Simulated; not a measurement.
# Which way does CdCl2 + MgI2 ⇌ CdI2 + MgCl2 run?

Plane-wave DFT with scalar-relativistic PAW potentials, cutoff 420 eV, Γ-centred meshes chosen by cell and gap, Gaussian smearing with energies taken to zero width. Every cell was relaxed (cell and atoms) in a run of its own, within the symmetry of its start. Functional: PBE+D3(BJ).

Total energies hold large constants for each element; a whole number of eV per atom of each element is taken off below, which cancels in a balanced reaction.

```csv
compound,lowest structure computed,structures tried,V (Å³/atom),gap on mesh (eV),"E (eV per formula unit, common shift removed)"
CdCl2,R-3m,3,25.12,3.45,-5.4376
MgI2,P-3m1,1,33.62,3.54,-3.7090
CdI2,R-3m,7,35.46,2.28,-2.9902
MgCl2,P-3m1,3,22.21,5.54,-7.0500
```

Work out the reaction energy at 0 K.

ΔE = E(CdI2) + E(MgCl2) − E(CdCl2) − E(MgI2) = -0.894 eV, or -86 kJ per mole of reaction (-149 meV/atom). The right side is lower: Cd takes I and Mg takes Cl. Pauling's electronegativities (Mg 1.31, Cd 1.69; Cl 3.16, I 2.66) would pair Mg with Cl, the most ionic bond; the result follows that. All four are computed as solids; where they are solids at ordinary conditions entropy changes little. A lower structure that wasn't tried would shift the value, and mixed crystals may lie lower than either side. This functional puts CdI2 lowest in R-3m, which isn't its usual phase at room temperature. This functional puts MgCl2 lowest in P-3m1, which isn't its usual phase at room temperature.

Spin-orbit coupling is left out, which matters for the bands of heavy elements. An odd mesh misses points on the zone edge, so a gap read on it can be too wide.

Time and hardware: 4 timed runs behind this (PBE+D3(BJ) cell relaxation; inputs of 3 to 9 atoms) took 9.6 s to 4 min of wall time each, on 1 to 2 threads of Arm Neoverse N1 or Arm Neoverse V1 (where recorded). Launch command of the longest: `dft run input.yaml --threads 1 --pin off --max-ram 3072MiB --backend cpu --events-out ev --progress --plain --runs-dir out`. Some hosts were shared, so the times are rough. The program was a development build.
